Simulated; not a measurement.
A run of the program:

File input.yaml:

```yaml
crystal:
  lattice:
    - [1.517327, -2.19697, 0.0]
    - [1.517327, 2.19697, 0.0]
    - [0.0, 0.0, 4.187999]
  atoms:
    - { symbol: Pd, position: [0.5, 0.5, 0.5] }
    - { symbol: Cu, position: [0.0, 0.0, 0.0] }
kpoints:
  mp_grid: { grid: [11, 11, 7] }
  band_path:
    path:
      - [0.0, 0.0, 0.0]
      - [0.3692477319, 0.3692477319, 0.0]
      - [0.0, 0.5, 0.0]
      - [0.0, 0.5, 0.5]
      - [0.3692477319, 0.3692477319, 0.5]
      - [0.0, 0.0, 0.5]
      - [0.0, 0.0, 0.0]
      - [-0.5, 0.5, 0.0]
    npoints: 10
scf:
  occupations: { method: fermi_dirac, width: 0.05 }
hamiltonian:
  xc: lda
  pseudopotentials: { kind: all_electron, lapw: { basis_error: 0.001 } }
output:
  forces: true
  stress: true
  eigenvalues: true
```

Potentials or basis: all-electron LAPW, scalar-relativistic.

Command:

```sh
$ dft run input.yaml --threads 1 --pin off --max-ram 3072MiB --backend cpu --events-out ev --progress --plain --runs-dir out
```

Hardware: 1 thread of Intel(R) Xeon(R) Platinum 8488C (Sapphire Rapids) (shared host).

Question: Estimate the wall time of this run.

Answer: Run time: 34 s on 1 thread of Intel(R) Xeon(R) Platinum 8488C (Sapphire Rapids), with other jobs on the host, peak memory 0.64 GiB. Counts: scf iterations 12, plane waves 329, k points 144, bands 29.
